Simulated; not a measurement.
Runs of the program on TiPd. Symmetry: P4/mmm, No. 123, tetragonal system. The conventional cell has a = 2.815 Å, b = 2.815 Å, c = 3.866 Å, α = 90.00°, β = 90.00°, γ = 90.00°. Around Pd (site symmetry 4/mmm) lie 8 Ti at 2.77 Å and 4 Pd at 2.81 Å. Ti (site symmetry 4/mmm) is surrounded by 8 Pd at 2.77 Å and 4 Ti at 2.81 Å. The cell comes from a database or a generator and needn't be the stable form of this composition.

```tsv
task	level	spin	cell	k mesh	cutoff (eV)	points for each segment of the path	gap on the mesh (eV)	pressure (GPa)	relaxed volume (Å³/atom)
relaxation of cell and atoms	PBEsol0	off	relaxed	5 × 5 × 4	420	-	none	0.0	14.74
band structure	HSE06	off	as given	5 × 5 × 4	420	4	none	-1.0	-
single point	r2SCANh	off	as given	5 × 5 × 4	500	-	none	-1.6	-
relaxation of cell and atoms	HSEsol	off	relaxed	5 × 5 × 4	420	-	none	0.0	(a)
single point	PBE0	off	as given	5 × 5 × 4	420	-	none	-1.5	-
single point	PBE0	SOC, no magnetisation	as given	4 × 4 × 3	420	-	none	-1.9	-
relaxation of cell and atoms	B3LYP	off	relaxed	5 × 5 × 4	420	-	none	0.0	15.74
relaxation of cell and atoms	HF	off	relaxed	5 × 5 × 4	420	-	none	0.0	(b)
```

Alike in all rows: potentials or basis built-in PAW; smearing fermi-dirac 0.05 eV; the mesh is coarse, so values aren't converged.

Fill in the values left out.

(a) 14.77; (b) 16.02.

Caveats: all runs use coarse meshes; the PAW data sets come from PBE, with cores solved anew for the run's functional, which leaves a small shift of forces and pressure; the plane-wave basis is chosen anew once the cell has moved, so the energies of steps on either side of that aren't comparable (some runs); the thresholds are loose for stress (some runs).

A k mesh can miss the band edges, and rows without SOC leave out spin-orbit coupling on Pd.

A gap of «none» marks a metal or a gap under the smearing width.

Cost: 8 timed runs behind this (inputs of 2 atoms) took 12 s to 2.6 min of wall time each (median 68 s), on one NVIDIA H100 GPU, with 2 threads of AMD EPYC 7R13 (Zen 3). For example: PBE0 single point, 12 s; r2SCANh single point, 28 s; HSE06 band structure, 56 s; PBEsol0 cell relaxation, 80 s; B3LYP cell relaxation, 1.8 min; HF cell relaxation, 2.6 min. This isn't a like-for-like benchmark. The hosts were shared, so the times are rough. The program was a development build.
